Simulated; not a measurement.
## LaAuSb₂ (P4/nmm) by several functionals

Measured values to be reproduced:
- lattice constant a: 4.4341 ± 0.0001 Å (a, Au occupancy 0.991; powder XRD, Rietveld; powder; slightly Au-deficient sample (Au occupancy 0.991); “Tuning of charge density wave transitions in LaAuxSb2 by pressure and Au-stoichiometry”, 2020, arxiv:2005.10164)
- lattice constant c: 10.4718 ± 0.0004 Å (c, Au occupancy 0.991; powder XRD, Rietveld; powder; slightly Au-deficient sample (Au occupancy 0.991); “Tuning of charge density wave transitions in LaAuxSb2 by pressure and Au-stoichiometry”, 2020, arxiv:2005.10164)

The calculated numbers come from a PAW code. (Simulation; no magnetic order is allowed.)

An 8-atom cell of LaAuSb₂ started from a crystallographic database, relaxed with r2SCAN. Space group P4/nmm (No. 129), tetragonal; conventional cell a = 4.440 Å, c = 10.754 Å, 26.51 Å³ an atom. La has 8 Sb at 3.27–3.46 Å; Sb has 4 Au at 2.86 Å and 4 La at 3.27 Å; Sb has 4 Sb at 3.14 Å and 4 La at 3.46 Å; Au has 4 Sb at 2.86 Å.

```
La Sb Au
1.0
     4.44050    0.00000    0.00000
     0.00000    4.44050    0.00000
     0.00000    0.00000   10.75419
La Sb Au
2 4 2
Cartesian
  2.2202 0.0000 8.0271
  0.0000 2.2202 2.7271
  2.2202 0.0000 1.8046
  0.0000 2.2202 8.9496
  0.0000 0.0000 5.3771
  2.2202 2.2202 5.3771
  0.0000 0.0000 0.0000
  2.2202 2.2202 0.0000
```

Relaxed lattice by functional, symmetry kept:
```json
{"functional": "PBE", "k mesh": "6×6×2", "a (Å)": "4.471", "c (Å)": "10.652", "volume (Å³/atom)": "26.61"}
{"functional": "r2SCAN", "k mesh": "6×6×2", "a (Å)": "4.440", "c (Å)": "10.754", "volume (Å³/atom)": "26.51"}
```

Band edges at fixed r2SCAN geometry:

| level | k mesh | gap (eV) | kind | edges | least direct gap (eV) |
| --- | --- | --- | --- | --- | --- |
| PBE | 6×6×4 | none (overlap 0.91) | – | – | – |
| PBE+SOC | 6×6×4 | none (overlap 0.77) | – | – | – |
| r2SCAN | 6×6×4 | none (overlap 0.83) | – | – | – |

All runs use a smearing of 0.02 eV.
Wave cutoffs: 420 eV, 500 eV (r2SCAN).

With r2SCAN the bands overlap by 0.83 eV (counted from 1, band 60 peaks at Z and band 61 bottoms out at X): no gap. With PBE+SOC the bands overlap by 0.77 eV (counted from 1, band 120 peaks at Z and band 121 bottoms out at X): no gap.

No level opens a gap, but no hybrid is among them, and semilocal functionals can close a real gap.

Set against measured values:
- Lattice constant a, measured 4.4341 Å: PBE 4.471 (+0.8 %), r2SCAN 4.440 (+0.1 %).
- Lattice constant c, measured 10.4718 Å: PBE 10.652 (+1.7 %), r2SCAN 10.754 (+2.7 %).
The calculated lattice is static; the measured one holds thermal expansion and zero-point motion. Reports marked as nanostructured, strained, doped, implanted or mixed samples, and transport gaps, were set aside.

Only the levels marked +SOC include spin-orbit coupling.

Where bands overlap the cell is a metal at that level, and these k meshes limit energies, forces and stress.

Cost: 5 timed runs behind this (inputs of 8 atoms) took 32 to 98 s of wall time each (median 39 s), on 2 threads of AMD EPYC 7R13 (Zen 3), plus one NVIDIA H100 GPU for one of the runs. Of these: PBE band structure, 37 s on 2 threads; r2SCAN single point, 39 s on 2 threads; PBE relaxation, 78 s on 2 threads; r2SCAN relaxation, 98 s on 2 threads. Launch command of the longest: `dft run input.yaml --threads 2 --pin off --max-ram 29491MiB --backend cpu --events-out ev --progress --plain --runs-dir out`. Each time covers all that its run computed. The hosts were shared, and the program was a development build.
